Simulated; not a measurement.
# ZrN: relaxing cell and atoms and phonons, part 2 of 2

The task, for ZrN: 2 runs in a chain (relaxing cell and atoms and phonons).

DFT PBEsol, scalar-relativistic, plane waves, PAW.

## (3) Phonons

The COD entry's cell or inner coordinates are ideal or old and differ from later refinements, so a difference from it is no clean test against experiment.

It takes the final geometry of step 2.

Input file input.yaml:

```yaml
crystal:
  lattice:
    - [0.0, 2.2760705744, 2.2760705744]
    - [2.2760705744, 0.0, 2.2760705744]
    - [2.2760705744, 2.2760705744, 0.0]
  atoms:
    - { symbol: Zr, position: [0.5, 0.5, 0.5] }
    - { symbol: "N", position: [0.0, 0.0, 0.0] }
scf:
  occupations: { method: methfessel_paxton, width: 0.1 }
output:
  forces: true
  stress: true
  eigenvalues: true
hamiltonian:
  xc: pbesol
phonons:
  method: dfpt
  dielectric: false
  eigenvectors: false
  qmesh: [4, 4, 4]
  qpath:
    path:
      - [[0.0, 0.0, 0.0], [0.5, 0.0, 0.5], [0.625, 0.25, 0.625]]
      - [[0.375, 0.375, 0.75], [0.0, 0.0, 0.0], [0.5, 0.5, 0.5], [0.5, 0.25, 0.75], [0.5, 0.0, 0.5]]
    npoints: 20
kpoints:
  mp_grid: { grid: [16, 16, 16] }
```

Run with:

```
dft run input.yaml --threads 4 --pin off --max-ram 12288MiB --backend cpu --events-out ev --progress --plain --runs-dir out
```

Standard output:

```text
Warning: RAYON_NUM_THREADS=4 ignored (pool sized by the plan → 4); use --threads N
Engine: dft, x86_64-unknown-linux-gnu
Pseudopotentials: kind: paw
Pseudopotential: Zr, paw, valence charge 12, recommended cutoff 420 eV (normal), Zr.paw
Pseudopotential: N, paw, valence charge 5, recommended cutoff 420 eV (normal), N.paw
Functional definition: PBEsol
  exchange = pbesol_x
  correlation = pbesol_c
Crystal: 2 atoms, lattice volume = 23.582 Å³
Basis set: ecut = 420 eV, 459 PW (Γ), exchange–correlation on 48×48×48 points (8 copies of the dense FFT grid, shifted against one another)
Bands: 13, of which v1, the nominal top of the filled ones, is band 9 counted from 1 (8 counted from 0)
Symmetry: 48 space group operations
k-points: 145 of 4096
Non-local potential: Zr, projectors of the file, l = 0: 3, l = 1: 2, l = 2: 2, l = 3: 2
Non-local potential: N, projectors of the file, l = 0: 2, l = 1: 2, l = 2: 1
PAW form: soft (Blöchl's): semilocal exchange-correlation on the pseudo side does not see the compensation charge
PAW frozen core: Zr, regenerated for the run's functional, and the local potential with it (the file was generated under x = pbe(κ = 0.804, μ = 0.2195149727645171), c = pbe(β = 0.06672455060314922))
PAW frozen core: N, regenerated for the run's functional, and the local potential with it (the file was generated under x = pbe(κ = 0.804, μ = 0.2195149727645171), c = pbe(β = 0.06672455060314922))
PAW one-centre angular grid: Zr, 590 points (default); XC on 64 Gauss nodes
PAW one-centre angular grid: N, 110 points (default); XC on 64 Gauss nodes
Initial density: superposition of atomic densities (neutral atoms: chi_scale 0, normalization atom), corrected by the library's trained network
Initial wavefunctions: pseudopotential atomic-orbital guess
Functional: x = pbesol(κ = 0.804, μ = 0.12345679012345678), c = pbesol(β = 0.046)
SCF iter   1: F=—  HF=-4510.983166 eV  |F-HF|=—  |Δ(HF+E_count)|=         —  Δρ=1.15e-2  dr2=3.16e-2  ethr=1.77e-3  ⟨swp⟩=5.0  Hψ=9159  notcnv=0
preconditioner: auto → none  [metal: Δε(μ)=0.009 eV  Ē_g=18.924 eV  σ=0.100 eV  W_gap=0.08  n_scr=8 (ndim 8)  ℏωp=29.6 eV  f_vac=0.000  D(μ)=0.89/eV (n_scr^D=8)  sad-step TF]
SCF iter   2: F=—  HF=-4510.977927 eV  |F-HF|=—  |Δ(HF+E_count)|=   5.24e-3  S|Δr|=    0.00e0  Δρ=6.46e-3  dr2=1.11e-2  ethr=1.86e-4  ⟨swp⟩=1.0  Hψ=3045  notcnv=0
SCF iter   3: F=—  HF=-4510.975463 eV  |F-HF|=—  |Δ(HF+E_count)|=   2.46e-3  S|Δr|=    0.00e0  Δρ=6.34e-4  dr2=5.04e-5  ethr=6.52e-5  ⟨swp⟩=2.0  Hψ=2277  notcnv=0  defer=1
SCF iter   4: F=—  HF=-4510.975446 eV  |F-HF|=—  |Δ(HF+E_count)|=   1.70e-5  S|Δr|=    0.00e0  Δρ=8.77e-5  dr2=1.73e-6  ethr=2.97e-7  ⟨swp⟩=2.1  Hψ=2900  notcnv=0
SCF iter   5: F=—  HF=-4510.975446 eV  |F-HF|=—  |Δ(HF+E_count)|=   3.24e-7  S|Δr|=    0.00e0  Δρ=1.12e-5  dr2=1.64e-8  ethr=1.02e-8  ⟨swp⟩=2.7  Hψ=2844  notcnv=0  defer=1
SCF iter   6: F=—  HF=-4510.975446 eV  |F-HF|=—  |Δ(HF+E_count)|=   4.31e-9  S|Δr|=    0.00e0  Δρ=9.72e-7  dr2=9.27e-11  ethr=9.63e-11  ⟨swp⟩=2.1  Hψ=3042  notcnv=0  defer=1
SCF iter   7: F=-4510.975446 eV  HF=-4510.975446 eV  |F-HF|=0.00e0  |Δ(HF+E_count)|=  1.18e-11  S|Δr|=    0.00e0  Δρ=4.78e-8  dr2=2.15e-13  ethr=1.00e-12  ⟨swp⟩=6.4  Hψ=7781  notcnv=0
SCF 1 converged in 7 iterations: F = -4510.975446 eV  dr2 = 2.15e-13
phonons: the bands overlap, so this run is a metal and interpolates without the dipole-dipole term. If the crystal is really an insulator or semiconductor, its LO-TO splitting is missing
NSCF: frozen V_eff on 145 k-points
NSCF: frozen V_eff on 349 k-points
DFPT response loops at q = (0, 0, 0) (fractional): preconditioner auto → Kerker (q_TF=auto, 2.583 Å⁻¹) (partly filled bands, converged f_vac=0.000); β = 1.00, the filter's whole step (`scf.mixing.beta` (0.50) is not read by the response loops under this deck's `scf.mixing.preconditioner`; to damp them name `kerker` or `kerker_dos`, under which they read `scf.mixing.beta`, and type it under 1.00, their step now; both keys bind the ground state too); Broyden in place of MSR1
NSCF: frozen V_eff on 4352 k-points
DFPT response loops at q = (0, 0, 0.25) (fractional): mixed as the last ones told, above
NSCF: frozen V_eff on 2196 k-points
DFPT response loops at q = (0, 0, -0.5) (fractional): mixed as the last ones told, above
NSCF: frozen V_eff on 2320 k-points
DFPT response loops at q = (0, 0.25, 0.25) (fractional): mixed as the last ones told, above
NSCF: frozen V_eff on 8192 k-points
DFPT response loops at q = (0, 0.25, -0.5) (fractional): mixed as the last ones told, above
NSCF: frozen V_eff on 4352 k-points
DFPT response loops at q = (0, 0.25, -0.25) (fractional): mixed as the last ones told, above
NSCF: frozen V_eff on 1242 k-points
DFPT response loops at q = (0, -0.5, -0.5) (fractional): mixed as the last ones told, above
NSCF: frozen V_eff on 2320 k-points
DFPT response loops at q = (0.25, -0.5, -0.25) (fractional): mixed as the last ones told, above
SCF converged after 7 iterations
Stability not checked: this state was not tested for a lower state beside it, because cold or Methfessel-Paxton smearing, or corrected tetrahedra, fill the levels in a way that the test cannot read (fill_not_monotonic; see scf.lower_state_search)
Free energy (F): -4510.975446 eV
Harris-Foulkes:  -4510.975446 eV  (|F-HF|=0.00e0)
Internal energy: -4510.974835 eV  (E = F + TS)
E sigma→0 (E₀):  -4510.975293 eV
Entropy (-TS):   -0.000611 eV (-0.306 meV/atom)
Fermi energy:    17.917814 eV
Step filling:    the computed levels leave a gap of 0.0086 eV = 0.1 smearing widths at the electron count; against every level under it full and every level over it empty, smearing changes F+E_penalty+E_count by -0.502 meV and its σ→0 estimate by -0.349 meV
--- Per-component energies (eV) ---
  E_band       = -20.708966
  E_kinetic    = 468.198031
  E_local      = -610.617097  (includes V_loc(G=0)·N_el)
  E_nonlocal   = 124.915344
  E_hartree    = 183.312635
  E_xc         = -222.835633
  E_vxc        = -270.166014  (∫ρ·V_xc dr)
  E_paw        = -3021.798752  (= ΣΔE_a)
  E_vpaw       = -99.664617  (= ΣTr[D̂ρ^β])
  E_aug_tail   = 0.000115  (compensation charges beyond the density's cutoff)
  E_ewald      = -1432.343296
  E_core_change = 0.193819  (= ΣΔE_core)
  E_smearing   = -0.000611  (= −TS)
  E_closure    = 0.000000  (closes the sum)
  Σ components = -4510.975446   (vs F -4510.975446, Δ=0.00e0)
--- Forces (eV/Å), atoms counted from 1 ---
  atom   1  Zr     0.00000000    -0.00000000    -0.00000000
  atom   2  N     -0.00000000     0.00000000     0.00000000
  max |Σ_I F_I| component: 4.04e-29 eV/Å
--- Stress (GPa, compression-positive) ---
       -0.000697      -0.000000       0.000000
        0.000000      -0.000697       0.000000
        0.000000       0.000000      -0.000697
  P = ⅓ Tr σ = -0.0007 GPa (-0.007 kbar)
--- Band table (eV; the first three rows and the last of 145) ---
  k-point 0: bands = ["-31.4604", "-9.0854", "-9.0854", "-9.0854", "1.6272", "15.2720", "15.2720", "15.2720", "17.5041", "17.5041", "17.5041", "19.5527", "19.5527"]
  k-point 1: bands = ["-31.4545", "-9.1405", "-9.0893", "-9.0893", "1.7133", "14.9144", "15.0252", "15.0252", "17.6308", "17.6308", "17.6347", "19.8605", "19.8605"]
  k-point 2: bands = ["-31.4376", "-9.2936", "-9.1004", "-9.1004", "1.9576", "14.1077", "14.4687", "14.4687", "17.8812", "17.9558", "17.9558", "20.6440", "20.6440"]
  k-point 144: bands = ["-31.2502", "-9.7947", "-9.7947", "-9.5483", "2.8050", "12.4125", "13.1682", "13.1682", "18.9820", "18.9820", "22.6657", "22.7804", "24.0527"]
--- Phonons (Γ-DFPT): 2 representative perturbations + reference (Σ response iterations 6) ---
  ASR residual: 3.183e-5 → 0.000e0 eV/Å²; symmetrization residual: 7.199e-7 eV/Å²
  ASR residual per site (eV/Å²): 3.18e-5 1.79e-6
  Γ frequencies (cm⁻¹): 0.00 0.00 0.00 492.39 492.39 492.39
--- Phonons (arbitrary-q DFPT): 8 irreducible q on the 4×4×4 mesh ---
  q = [0.0000, 0.0000, 0.0000] (star 1, of the zone-centre solve; hermiticity 1.33e-7, symmetrization 2.33e-14): -0.00 0.00 0.00 492.39 492.39 492.39
  q = [0.0000, 0.0000, 0.2500] (star 8, 2 solved perturbations on 2176 of 4096 k-point pairs; hermiticity 4.86e-8, symmetrization 2.94e-14): 131.63 131.63 206.48 491.82 512.99 512.99
  q = [0.0000, 0.0000, -0.5000] (star 4, 2 solved perturbations on 1098 of 4096 k-point pairs; hermiticity 2.25e-14, symmetrization 2.14e-14): 161.83 161.83 194.67 481.21 499.57 499.57
  q = [0.0000, 0.2500, 0.2500] (star 6, 4 solved perturbations in 3616 linear systems a pass and spin channel, the states on 1160 of 4096 k-point pairs; hermiticity 1.09e-7, symmetrization 2.50e-14): 144.37 144.37 190.72 481.85 481.85 516.85
  q = [0.0000, 0.2500, -0.5000] (star 24, 4 solved perturbations in 12544 linear systems a pass and spin channel, the states on 4096 of 4096 k-point pairs; hermiticity 1.76e-7, symmetrization 9.58e-15): 176.26 185.85 226.58 472.47 497.92 509.68
  q = [0.0000, 0.2500, -0.2500] (star 12, 4 solved perturbations in 6672 linear systems a pass and spin channel, the states on 2176 of 4096 k-point pairs; hermiticity 7.44e-8, symmetrization 2.42e-14): 154.60 189.38 205.82 462.34 498.60 514.47
  q = [0.0000, -0.5000, -0.5000] (star 3, 4 solved perturbations in 1940 linear systems a pass and spin channel, the states on 621 of 4096 k-point pairs; hermiticity 1.85e-7, symmetrization 3.60e-14): 202.58 202.58 234.86 469.73 497.24 497.24
  q = [0.2500, -0.5000, -0.2500] (star 6, 4 solved perturbations in 3498 linear systems a pass and spin channel, the states on 1160 of 4096 k-point pairs; hermiticity 9.91e-8, symmetrization 3.18e-14): 153.44 220.59 220.59 466.09 466.09 487.56
  sum rule: each row above includes the acoustic sum rule's correction from the zone centre's row sums; it moved no ω² by more than (0.31 cm⁻¹)²
  mesh force constants: q→R imaginary residual 3.12e-18; ASR residual 3.183e-5 → 0.000e0 eV/Å²; symmetrization residual 1.776e-14 eV/Å²
  interpolated dispersion: 122 rows × 6 modes
  density of states and harmonic sums: on the 24×24×24 q-mesh, interpolated from the force constants of a 4×4×4 supercell (no non-analytic term)
  largest difference from the sums on the solved wave vectors: F 1.02e-2 eV, S 1.42e-5 and C_V 4.02e-6 eV/K
  zero-point energy: 0.125581 eV/cell   skipped modes (ω ≤ 0): 3   left out of the sums: 3.62e-5 of the cell's modes: C_V's classical limit lies that fraction below 3 k_B per atom; for a crystal, a wire or a layer, F and S can be off by more, and a phonons.interpolated_qmesh denser along its periods is the remedy for the sampling
```

Wall time 3 min (4 threads of Intel Xeon Platinum 8488C (Sapphire Rapids), shared host); peak memory 3.3 GiB.

Frequencies at the path's corners, from the force constants of the 4×4×4 mesh (cm⁻¹):

```
point              frequencies
    X  203 203 235 470 497 497
    U  184 209 219 447 497 510
    K  184 209 219 447 497 510
    L  162 162 195 481 500 500
    W  153 221 221 466 466 488
```

Phonon density of states in bins of 20 cm⁻¹:

bin centre (cm⁻¹), share of modes (%) and a bar:
```
       10        0.0 
       30        0.1 
       50        0.2 
       70        0.4 
       90        0.6 #
      110        1.1 #
      130        1.9 ##
      150        5.8 #######
      170       13.0 #################
      190        7.7 ##########
      210       14.0 ##################
      230        5.3 #######
      250        0.0 
      270        0.0 
      290        0.0 
      310        0.0 
      330        0.0 
      350        0.0 
      370        0.0 
      390        0.0 
      410        0.0 
      430        0.0 
      450        2.5 ###
      470        7.1 #########
      490       23.5 ##############################
      510       16.2 #####################
      530        0.7 #
```

phthermo.tsv, divided by the number of atoms:

| T (K) | F_vib (meV) | S (k_B) | C_V (k_B) |
| --- | --- | --- | --- |
| 0 | 62.8 | 0.00 | 0.00 |
| 10 | 62.8 | 0.00 | 0.00 |
| 20 | 62.8 | 0.00 | 0.01 |
| 30 | 62.8 | 0.01 | 0.04 |
| 40 | 62.8 | 0.03 | 0.13 |
| 50 | 62.7 | 0.07 | 0.25 |
| 60 | 62.6 | 0.13 | 0.40 |
| 70 | 62.5 | 0.21 | 0.54 |
| 80 | 62.3 | 0.29 | 0.68 |
| 90 | 62.0 | 0.37 | 0.81 |
| 100 | 61.6 | 0.47 | 0.93 |
| 110 | 61.2 | 0.56 | 1.05 |
| 120 | 60.7 | 0.66 | 1.16 |
| 130 | 60.1 | 0.75 | 1.27 |
| 140 | 59.4 | 0.85 | 1.37 |
| 150 | 58.6 | 0.95 | 1.47 |
| 160 | 57.7 | 1.05 | 1.56 |
| 170 | 56.8 | 1.14 | 1.65 |
| 180 | 55.8 | 1.24 | 1.73 |
| 190 | 54.6 | 1.34 | 1.80 |
| 200 | 53.5 | 1.43 | 1.88 |
| 210 | 52.2 | 1.52 | 1.94 |
| 220 | 50.8 | 1.62 | 2.00 |
| 230 | 49.4 | 1.71 | 2.06 |
| 240 | 47.9 | 1.79 | 2.12 |
| 250 | 46.3 | 1.88 | 2.16 |
| 260 | 44.6 | 1.97 | 2.21 |
| 270 | 42.9 | 2.05 | 2.25 |
| 280 | 41.1 | 2.14 | 2.29 |
| 290 | 39.2 | 2.22 | 2.33 |
| 300 | 37.3 | 2.30 | 2.37 |
| 310 | 35.3 | 2.37 | 2.40 |
| 320 | 33.2 | 2.45 | 2.43 |
| 330 | 31.1 | 2.53 | 2.46 |
| 340 | 28.8 | 2.60 | 2.48 |
| 350 | 26.6 | 2.67 | 2.51 |
| 360 | 24.2 | 2.74 | 2.53 |
| 370 | 21.8 | 2.81 | 2.55 |
| 380 | 19.4 | 2.88 | 2.57 |
| 390 | 16.9 | 2.95 | 2.59 |
| 400 | 14.3 | 3.01 | 2.61 |
| 410 | 11.7 | 3.08 | 2.62 |
| 420 | 9.0 | 3.14 | 2.64 |
| 430 | 6.3 | 3.20 | 2.65 |
| 440 | 3.5 | 3.27 | 2.67 |
| 450 | 0.6 | 3.33 | 2.68 |
| 460 | -2.2 | 3.38 | 2.69 |
| 470 | -5.2 | 3.44 | 2.71 |
| 480 | -8.2 | 3.50 | 2.72 |
| 490 | -11.2 | 3.56 | 2.73 |
| 500 | -14.3 | 3.61 | 2.74 |
| 510 | -17.4 | 3.66 | 2.75 |
| 520 | -20.6 | 3.72 | 2.76 |
| 530 | -23.8 | 3.77 | 2.76 |
| 540 | -27.1 | 3.82 | 2.77 |
| 550 | -30.4 | 3.87 | 2.78 |
| 560 | -33.8 | 3.92 | 2.79 |
| 570 | -37.2 | 3.97 | 2.79 |
| 580 | -40.6 | 4.02 | 2.80 |
| 590 | -44.1 | 4.07 | 2.81 |
| 600 | -47.7 | 4.12 | 2.81 |
| 610 | -51.2 | 4.16 | 2.82 |
| 620 | -54.8 | 4.21 | 2.82 |
| 630 | -58.5 | 4.25 | 2.83 |
| 640 | -62.2 | 4.30 | 2.83 |
| 650 | -65.9 | 4.34 | 2.84 |
| 660 | -69.7 | 4.39 | 2.84 |
| 670 | -73.4 | 4.43 | 2.85 |
| 680 | -77.3 | 4.47 | 2.85 |
| 690 | -81.2 | 4.51 | 2.86 |
| 700 | -85.1 | 4.55 | 2.86 |
| 710 | -89.0 | 4.59 | 2.86 |
| 720 | -93.0 | 4.63 | 2.87 |
| 730 | -97.0 | 4.67 | 2.87 |
| 740 | -101.0 | 4.71 | 2.87 |
| 750 | -105.1 | 4.75 | 2.88 |
| 760 | -109.2 | 4.79 | 2.88 |
| 770 | -113.4 | 4.83 | 2.88 |
| 780 | -117.5 | 4.87 | 2.89 |
| 790 | -121.8 | 4.90 | 2.89 |
| 800 | -126.0 | 4.94 | 2.89 |
| 810 | -130.3 | 4.97 | 2.89 |
| 820 | -134.6 | 5.01 | 2.90 |
| 830 | -138.9 | 5.04 | 2.90 |
| 840 | -143.3 | 5.08 | 2.90 |
| 850 | -147.7 | 5.11 | 2.90 |
| 860 | -152.1 | 5.15 | 2.91 |
| 870 | -156.5 | 5.18 | 2.91 |
| 880 | -161.0 | 5.21 | 2.91 |
| 890 | -165.5 | 5.25 | 2.91 |
| 900 | -170.1 | 5.28 | 2.91 |
| 910 | -174.6 | 5.31 | 2.92 |
| 920 | -179.2 | 5.34 | 2.92 |
| 930 | -183.8 | 5.38 | 2.92 |
| 940 | -188.5 | 5.41 | 2.92 |
| 950 | -193.1 | 5.44 | 2.92 |
| 960 | -197.8 | 5.47 | 2.92 |
| 970 | -202.6 | 5.50 | 2.93 |
| 980 | -207.3 | 5.53 | 2.93 |
| 990 | -212.1 | 5.56 | 2.93 |
| 1000 | -216.9 | 5.59 | 2.93 |

## (4) Results

What follows sums up all 2 parts.

| step | volume (Å³/atom) | pressure (GPa) | energy (eV) | gap on the mesh (eV) | time |
| --- | --- | --- | --- | --- | --- |
| 2 | 11.79 | 0.0 | -4510.975 | 0.00 | 4.7 s |

| quantity | value |
| --- | --- |
| relaxed cell, step 2 (conventional) | a = 4.552 Å, b = 4.552 Å, c = 4.552 Å, α = 90.00°, β = 90.00°, γ = 90.00° |
| highest frequency on the q mesh | 517 cm⁻¹ |
| zero-point energy | 62.8 meV/atom |
| S and C_V at 300 K | 2.30 and 2.37 k_B/atom |

In words: On the 4×4×4 q mesh all modes are real. At 300 K the heat capacity has reached 79 % of the Dulong–Petit value. Spin polarisation is off in the runs that give these values; a magnetic solution could lie lower.
